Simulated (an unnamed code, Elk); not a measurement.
## FePt: computed DOS

Space group P4/mmm (No. 123). a = 2.722 Å, b = 2.722 Å, c = 3.700 Å, α = 90.00°, β = 90.00°, γ = 90.00°
| atom | site | symmetry | x | y | z |
| --- | --- | --- | --- | --- | --- |
| Fe | 1d | 4/mmm | 0.5000 | 0.5000 | 0.5000 |
| Pt | 1a | 4/mmm | 0.0000 | 0.0000 | 0.0000 |

The runs use the primitive cell with vectors (2.722, 0.000, 0.000), (0.000, 2.722, 0.000), (0.000, 0.000, 3.700) Å, to which the k mesh refers.

The cell comes from COD entry 1540807, which wasn't checked; take it as a given geometry.

Runs of this kind can end on a higher state of the open shell or of the magnetic order, so this needn't be the ground state of the method.

Spin–orbit coupling is left out, though it moves levels of the heavy atoms by tenths of an eV or more.

Theory: DFT, PBE, all-electron APW+lo, Dirac cores, scalar-relativistic bands (Elk 11.2.3 with local patches).

The runs use a Γ-centred 11×11×8 k mesh, Fermi–Dirac smearing of 0.0272 eV, R·Kmax = 8 on the mean sphere radius, lmax = 10, spin-polarised from start moments Fe1 up, ending with a cell moment of 3.24 μB; the unnamed code's LAPW agrees with Elk's plain run of this crystal in finding no gap and within 0.2 μB a magnetic atom in the moment (where the two part, Elk's levels and gaps are left out).

States per eV and cell, averaged over 0.4 eV, from -5.9 to 3.9 eV, with energies (bin centres) from the Fermi level; empty bins are left out. The partial columns, the largest 4 alone, are parts inside the muffin-tin spheres by angular momentum, or the part between the spheres (interstitial), summed over atoms of an element and both spins.

| E (eV) | spin-up | spin-down | Fe d | Pt d | interstitial | Pt p |
| --- | --- | --- | --- | --- | --- | --- |
| -5.8 | 1.30 | 0.93 | 0.22 | 1.05 | 0.71 | 0.04 |
| -5.4 | 1.60 | 1.05 | 0.34 | 1.33 | 0.76 | 0.04 |
| -5.0 | 1.36 | 1.35 | 0.36 | 1.45 | 0.72 | 0.04 |
| -4.7 | 1.18 | 1.33 | 0.38 | 1.36 | 0.63 | 0.04 |
| -4.3 | 1.25 | 1.13 | 0.41 | 1.28 | 0.56 | 0.05 |
| -3.9 | 1.57 | 1.12 | 0.60 | 1.35 | 0.58 | 0.06 |
| -3.5 | 1.90 | 1.03 | 0.93 | 1.27 | 0.58 | 0.06 |
| -3.1 | 2.10 | 1.15 | 1.27 | 1.26 | 0.57 | 0.06 |
| -2.7 | 2.13 | 1.18 | 1.44 | 1.23 | 0.51 | 0.06 |
| -2.3 | 2.15 | 1.37 | 1.54 | 1.37 | 0.49 | 0.06 |
| -2.0 | 1.81 | 0.97 | 1.19 | 1.10 | 0.37 | 0.06 |
| -1.6 | 1.66 | 0.80 | 1.08 | 0.95 | 0.32 | 0.06 |
| -1.2 | 1.94 | 0.93 | 1.43 | 0.96 | 0.35 | 0.07 |
| -0.8 | 1.75 | 1.28 | 1.52 | 1.03 | 0.37 | 0.06 |
| -0.4 | 1.07 | 1.33 | 1.31 | 0.70 | 0.30 | 0.04 |
| 0.0 | 0.46 | 0.96 | 0.81 | 0.32 | 0.21 | 0.04 |
| 0.4 | 0.32 | 1.27 | 1.01 | 0.32 | 0.20 | 0.03 |
| 0.7 | 0.25 | 2.22 | 1.65 | 0.48 | 0.26 | 0.03 |
| 1.1 | 0.22 | 2.25 | 1.71 | 0.46 | 0.22 | 0.03 |
| 1.5 | 0.21 | 1.89 | 1.50 | 0.35 | 0.17 | 0.03 |
| 1.9 | 0.22 | 0.82 | 0.60 | 0.22 | 0.14 | 0.03 |
| 2.3 | 0.27 | 0.39 | 0.26 | 0.16 | 0.14 | 0.04 |
| 2.7 | 0.29 | 0.32 | 0.20 | 0.15 | 0.15 | 0.04 |
| 3.1 | 0.27 | 0.34 | 0.19 | 0.14 | 0.17 | 0.05 |
| 3.4 | 0.25 | 0.34 | 0.16 | 0.13 | 0.17 | 0.05 |
| 3.8 | 0.23 | 0.31 | 0.14 | 0.11 | 0.17 | 0.05 |

(1) Which of the resolved shells contributes most within 0.3 eV of the Fermi level?

(2) Where is the centre of the filled Fe d states between -15 eV and the top of the filled states?

Answers

(1) Fe d, with 58 % of all states there; Pt d follows with 22 %.

(2) -2.35 eV from the Fermi level.

Wall-clock times with 2 atoms in the input: unnamed code, 3.1 min on one thread (processor not recorded). Some hosts were shared, so the times are rough. The unnamed code was a development build.
